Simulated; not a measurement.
Ga$_{3}$Pt$_{2}$: do energies and stresses tell the same story?

Theory: DFT PBEsol, scalar-relativistic, plane waves, PAW.

Cutoff 420 eV; k points 12×12×8 on the computed 5-atom cell (Γ-centred); Gaussian smearing, width 0.10 eV; no spin polarisation.

Relaxed cell: P-3m1, a = 4.241 Å, b = 4.241 Å, c = 5.223 Å, α = 90.00°, β = 90.00°, γ = 120.00°, 5 atoms in the primitive cell. Whether it is the stable form of this composition wasn't checked.

Energies at zero smearing and pressures from the stress tensor, at volumes with shape and atoms relaxed:
```csv
V (Å³/atom),E − E(first) (meV/atom),P (GPa)
15.297,0.00,10.92
15.785,-23.98,4.98
16.273,-31.41,0.00
16.761,-24.90,-4.15
17.249,-6.92,-7.55
```

Q: Check P = −dE/dV between neighbouring volumes, and get the bulk modulus from the pressures alone.

A: With 1 eV/Å³ = 160.2 GPa:
```
middle V (Å³/atom)  −ΔE/ΔV (GPa) mean P (GPa)
            15.541         7.870         7.951
            16.029         2.438         2.492
            16.517        -2.138        -2.073
            17.005        -5.900        -5.846
```

The two differ by 0.08 GPa at most. The mean of two end pressures misses the average over a step by about ΔV² P″/12, up to 0.08 GPa here; with that taken off 0.02 GPa remains. Around V = 16.273 Å³/atom, the two neighbours give B = −V ΔP/ΔV = 16.273 × 9.13 / 0.976 = 152.2 GPa, against B0 = 151.0 GPa from the Birch–Murnaghan fit of the energies.

Spin–orbit coupling is left out, which can shift energies with elements as heavy as these.

Wall time of the runs with 5 atoms in the input, where recorded: PBEsol fixed-volume relaxation (4 runs), 92 s to 2.2 min each on one thread of Arm Neoverse V2; PBEsol single point, 2.3 min on one thread of Arm Neoverse V2; PBEsol cell relaxation, 3.7 min on one thread of Arm Neoverse V1. The times give a sense of scale, and aren't a controlled comparison. The hosts were shared with other jobs. The program was a development build.
